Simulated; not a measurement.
Random displacements in GaN

These are results of an electronic-structure code, DFT PBE, scalar-relativistic, plane waves, PAW, not measurements. Cutoff 420 eV, Γ-centred 6×6×6 k-points, Gaussian smearing of 0.05 eV. No spin polarisation. Energies are free energies at this smearing, counted from the undisturbed cell; pressure is positive in compression.

The starting cell (relaxed at this level; this zinc-blende form isn't the usual structure):

```
CELL_PARAMETERS angstrom
4.54848 0.00000 0.00000
0.00000 -4.54848 0.00000
0.00000 0.00000 -4.54848
ATOMIC_POSITIONS crystal
Ga 0.00000 0.00000 0.00000
Ga 0.50000 0.50000 0.00000
Ga 0.50000 0.00000 0.50000
Ga 0.00000 0.50000 0.50000
N 0.75000 0.75000 0.75000
N 0.25000 0.25000 0.75000
N 0.25000 0.75000 0.25000
N 0.75000 0.25000 0.25000
```

The atoms are displaced (Å, in the unstrained cell):

```tsv
atom	ux	uy	uz
Ga1	0.027	0.429	-0.352
Ga2	0.239	-0.139	-0.011
Ga3	-0.101	0.181	0.015
Ga4	0.071	0.031	0.096
N5	0.001	-0.229	0.218
N6	-0.122	0.133	0.133
N7	0.297	-0.241	0.048
N8	-0.411	-0.165	-0.146
```

Strain (Voigt, engineering shear): (-0.0040, 0.0162, -0.0032, -0.0046, 0.0105, -0.0267).

(1) What are the energy change, the stress and the forces?

Answers

(1) ΔE = 1041.0 meV/atom; stress (xx, yy, zz, yz, xz, xy; compression positive) (28.96, 11.12, 28.26, 2.48, -24.62, 4.83) GPa; gap on the mesh 0.17 eV.
| atom | Fx (eV/Å) | Fy | Fz |
| --- | --- | --- | --- |
| Ga1 | -6.30 | -5.92 | 6.31 |
| Ga2 | -1.99 | 0.57 | 3.80 |
| Ga3 | 2.20 | -9.61 | -7.03 |
| Ga4 | -1.18 | 1.55 | -1.47 |
| N5 | 4.97 | 4.48 | -5.00 |
| N6 | 0.16 | -1.48 | -1.63 |
| N7 | -2.12 | 8.80 | 5.85 |
| N8 | 4.26 | 1.61 | -0.83 |

Cost: 1 run of about 0.77 core-minutes, on Arm Neoverse V2 (shared hosts).